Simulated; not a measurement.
## Bands of LaGa2

```yaml
crystal:
  lattice:
    - [4.30920, 0.00000, 0.00000]
    - [-2.15460, 3.73188, 0.00000]
    - [0.00000, 0.00000, 4.42510]
  atoms:
    - { symbol: La, position: [0.00000, 0.00000, 0.00000] }
    - { symbol: Ga, position: [0.66667, 0.33333, 0.50000] }
    - { symbol: Ga, position: [0.33333, 0.66667, 0.50000] }
```

Atoms are numbered in the order listed.

The cell is a measured one (Crystallography Open Database entry 8101139); the temperature and pressure of the measurement aren't taken into account, and nothing was relaxed.

Spin–orbit coupling is left out, though it moves levels of the heavy atoms by tenths of an eV or more.

Level of theory: DFT, PBE, all-electron LAPW, scalar-relativistic.

Numerical set-up: a Γ-centred 11×11×9 k mesh, Fermi–Dirac smearing of 0.05 eV, basis error target 0.5 meV/atom, no spin polarisation.

Points in fractions of the reciprocal vectors of this cell: Γ (0, 0, 0), M (0.5, 0, 0), K (0.333, 0.333, 0), A (0, 0, 0.5), L (0.5, 0, 0.5), H (0.333, 0.333, 0.5). The path joins them by straight lines in the order Γ–M–K–Γ–A–L–H–A–L; legs that retrace an earlier one aren't tabulated. Energies are in eV from the Fermi level.

Task: Is there a gap?

Result: none: with an odd electron count and no spin polarisation the bands can't all be full, a metal in this set-up (spin order or a larger cell could open a gap).

Task: List the levels between -20 and 1.5 eV at the symmetry points.

Result: 
Γ: -16.21, -16.03 (×2), -14.47, -14.41 (×2), -14.37 (×2), -14.22 (×2), -14.14 (×2), -14.10, -8.97, -0.63 (×2), -0.24, -0.02, 0.45
M: -16.40, -16.19, -16.10, -14.59, -14.56, -14.42, -14.40, -14.27, -14.20, -14.15, -14.11, -14.04, -14.02, -6.49, -5.87, -0.88, -0.83, -0.68
K: -16.28 (×2), -16.19, -14.65, -14.46 (×2), -14.34, -14.27 (×2), -14.12 (×2), -14.10, -13.95, -5.81 (×2), -3.37, -0.02 (×2)
A: -16.52, -16.01 (×2), -14.45, -14.41 (×2), -14.38 (×2), -14.25 (×2), -14.11 (×2), -14.09, -7.84, -3.37, 0.35 (×2), 0.99 (×2)
L: -16.39, -16.34, -16.11, -14.56 (×2), -14.42, -14.34, -14.33, -14.18, -14.14, -14.12, -14.04, -14.03, -7.10, -4.79, -1.93, -1.38, -0.19
H: -16.38, -16.25 (×2), -14.62, -14.46 (×2), -14.42, -14.23 (×2), -14.12 (×2), -14.10, -13.95, -6.22 (×2), -1.79, -0.56 (×2)

The run behind this (3 atoms in its input) took 96 s of wall time on one thread (processor not recorded). The program was a development build.
